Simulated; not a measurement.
## Computed properties of YB2Ir3

```
Y B Ir
1.0
     2.71600   -4.69900    0.00000
     2.71600    4.69900    0.00000
    -0.02055    0.00000    3.09893
Y B Ir
1 2 3
Direct
  0.00000 0.00000 0.00000
  0.66800 0.33200 0.00000
  0.33200 0.66800 0.00000
  0.00000 0.50000 0.50000
  0.50000 0.00000 0.50000
  0.50000 0.50000 0.50000
```

Atom numbers follow the list: Y1, B2, B3, Ir4, Ir5, Ir6.

The geometry is COD entry 1510727, unchecked; take it as a test cell.

No spin–orbit coupling, which matters for the heavy atoms here.

Levels of theory: DFT, PBE, all-electron LAPW, scalar-relativistic; DFT, PBE, PAW with the program's default frozen-core files, scalar-relativistic.

For LAPW: a Γ-centred 6×6×9 k mesh, Fermi–Dirac smearing of 0.05 eV, basis error target 0.5 meV/atom, no spin polarisation. PAW takes a cutoff of 420 eV at this cell. The runs share mesh, smearing and spin set-up. Values come from LAPW unless marked.

- Bader charges (from the PAW run): Y1 +1.71, B2 +0.04, Ir4 -0.60, Ir6 -0.59 e
- Volume per atom: 89.0 bohr³

Task: Give the computed value. Pressure at this cell.

Result: 7.19 GPa.

Task: Löwdin charges (with 0.37 e of the cell spilling out of the atomic basis, so their sizes and signs hang on that basis): what does the calculation give?

Result: Y1 0.27, B2 -0.80, Ir4 0.57, Ir6 0.57 e.

Task: Stress xx, yy, zz (compression positive): what does the calculation give?

Result: 6.88, 6.88, 7.82 GPa.

Task: Give the computed value. Band gap.

Result: none: bands cross the Fermi level, a metal.

Task: Density of states at the Fermi level (0.2 eV bin): what does the calculation give?

Result: 1.41 states/eV per cell.

Task: Give the computed value. Largest force.

Result: 0.00280 Ha/bohr on B2.

Run times: of two timed runs behind this (inputs of 6 atoms), the shorter took 1.9 min of wall time and the longer 2.3 min, on 2 threads (processor not recorded). The program was a development build.
